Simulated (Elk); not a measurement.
**MgTe under changes of volume**

One of the cells (32.423 Å³/atom); the others are scaled copies at fixed shape and fractional positions:

```xyz
4
Lattice="4.5200 0.0000 0.0000 -2.2600 3.9144 0.0000 0.0000 0.0000 7.3300" Properties=species:S:1:pos:R:3 pbc="T T T"
Te    2.2600    1.3048    6.4870
Te    0.0000    2.6096    2.8220
Mg    2.2600    1.3048    3.6650
Mg    0.0000    2.6096    0.0000
```

| Quantity | Value |
| --- | --- |
| Program | Elk 11.2.3 (patched build) |
| Functional | PBE |
| Potentials or basis | APW+lo converged |
| rgkmax | 10 |
| k mesh | 7 × 7 × 4 |
| Occupations | fermi-dirac, width 0.05 eV |
| Spin | no spin polarisation |

```csv
volume (Å³/atom),energy over the lowest point (meV/atom),gap on the mesh (eV)
30.477,59.87,2.85
31.126,40.07,2.75
31.774,24.57,2.65
32.423,12.97,2.56
33.071,?,?
33.720,0.00,2.38
```

**Question.** What does the run at 33.071 Å³/atom give?

**Answer.** Energy over the lowest point 4.89 meV/atom; gap on the mesh 2.47 eV.

Worked out: A Birch-Murnaghan fit of order 3 (a polynomial in V^(-2/3)) to the other rows has its minimum at 34.52 Å³/atom, just outside them, with B0 = V·E''(V) = 34 GPa and B' = 4.1 at fixed shape and positions, which overstates the stiffness. It gives 4.89 meV/atom at 33.071 Å³/atom, against the run's 4.89. A straight line through the other rows of the gap, of slope -4.64 eV per unit of ln V (its deformation potential), gives 2.47 eV, against the run's 2.47.

Energies are extrapolated to zero smearing.

Caveats: spin-orbit coupling is left out, which moves the levels of the heavy elements; some core charge leaks from the spheres (some runs); an odd mesh through Γ misses points on the zone boundary, where band edges often lie (some runs).

Run times: 6 timed runs behind this (PBE equation of state; inputs of 4 atoms) took 14 to 17 min of wall time each (median 15 min), on 4 threads of Arm Neoverse V1. Launch command: `OMP_NUM_THREADS=4 elk`. The hosts were shared, so the times are rough.
